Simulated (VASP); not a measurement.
Ti3InC:

```
In Ti C
1.0
     4.23556    0.00000    0.00000
     0.00000    4.23556    0.00000
     0.00000    0.00000    4.23556
In Ti C
1 3 1
Direct
  0.00000 0.00000 0.00000
  0.00000 0.50000 0.50000
  0.50000 0.00000 0.50000
  0.50000 0.50000 0.00000
  0.50000 0.50000 0.50000
```

The cell comes from a database or a generator and needn't be the stable form of this composition.

| Quantity | Value |
| --- | --- |
| Program | VASP 6.6.1 |
| Task | single point |
| Functional | PBE |
| Potentials or basis | VASP PAW PBE potentials, release 64 (In_d, Ti_sv, C) |
| Cutoff | 520 eV |
| k mesh | 6 × 6 × 6 |
| Occupations | fermi-dirac, width 0.05 eV |
| Spin | no spin polarisation |

On this cell: pressure 1.2 GPa; largest force zero by symmetry; band gap on the k mesh none (metal or under the smearing width).

The same run follows on a disturbed copy (atoms moved at random, drawn with an rms of 0.05 Å):

```
In Ti C
1.0
     4.23556    0.00000    0.00000
     0.00000    4.23556    0.00000
     0.00000    0.00000    4.23556
In Ti C
1 3 1
Direct
  0.99771 0.99381 0.01388
  0.99149 0.51054 0.48932
  0.50464 0.00004 0.50156
  0.49853 0.49600 0.99411
  0.49696 0.50698 0.50931
```

What changes?

The energy (extrapolated to zero smearing) moves by +18.0 meV/atom; pressure 1.7 GPa; largest force 0.990 eV/Å; band gap on the k mesh none (metal or under the smearing width).

Forces on the atoms (eV/Å):
```
In   0.091  0.325 -0.486
Ti   0.565 -0.541  0.519
Ti  -0.330  0.475 -0.113
Ti  -0.019  0.207  0.897
C   -0.307 -0.466 -0.818
```

Stress tensor (GPa, compression positive):
```
 1.38  0.02 -0.14
 0.02  1.73 -0.39
-0.14 -0.39  2.04
```

Time and hardware: of two timed runs behind this (PBE single point; inputs of 5 atoms), the shorter needed 36 s of wall time and the longer 3.1 min, on one MPI rank of AMD EPYC 9R45 (Zen 5). Launch command: `mpirun -np 1 vasp_std > vasp.out`. The hosts were shared with other jobs.
